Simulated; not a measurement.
CdSnAs2: how the energy converges with the cutoff

CdSnAs2, R-3m, a = 4.047 Å, c = 19.942 Å. The structure is a Materials Project entry; whether it is the stable form wasn't checked. The program: PBE, PAW, cutoff varied, Γ-centred 12×12×12 mesh on 4 atoms, Gaussian smearing 0.10 eV; no spin polarisation. Single points at one geometry, the cutoff alone changed; ΔE is the energy at zero smearing over the run at 600 eV (runs within 0.3 meV/atom of it are left out). The runs up to 350 eV lie under the cutoff recommended for these PAW datasets.

| cutoff (eV) | ΔE (meV/atom) |
| --- | --- |
| 200 | 6826.27 |
| 250 | 858.76 |
| 300 | 70.71 |
| 350 | 4.83 |
| 420 | ? |

**Question.** Assume ΔE falls exponentially with the cutoff, fit y = ln ΔE against x, the cutoff in eV, to the other rows, and predict the missing value.

**Answer.** y = 8.829, 6.755, 4.259, 1.575. Means x = 275.0, y = 5.3545; Σ(Δx)² = 12500, ΣΔxΔy = -606.5; the slope is their ratio. y = 18.70 − 0.04852 x, a factor of ten per 47 eV. At 420 eV this gives ΔE = 0.19 meV/atom. The run gave 1.17, a ratio of 0.16. Between neighbouring rows the decay runs from a factor of ten per 43 eV to one per 114 eV, so one exponential is only a rough guide. The fast fall gives way to a slow tail, so a fit to low cutoffs promises convergence too early.

Cost: 7 of the runs behind this (PBE single point; inputs of 4 atoms) needed 7.2 to 26 s of wall time each (median 13 s), on 2 threads (processor not recorded). The program was a development build.
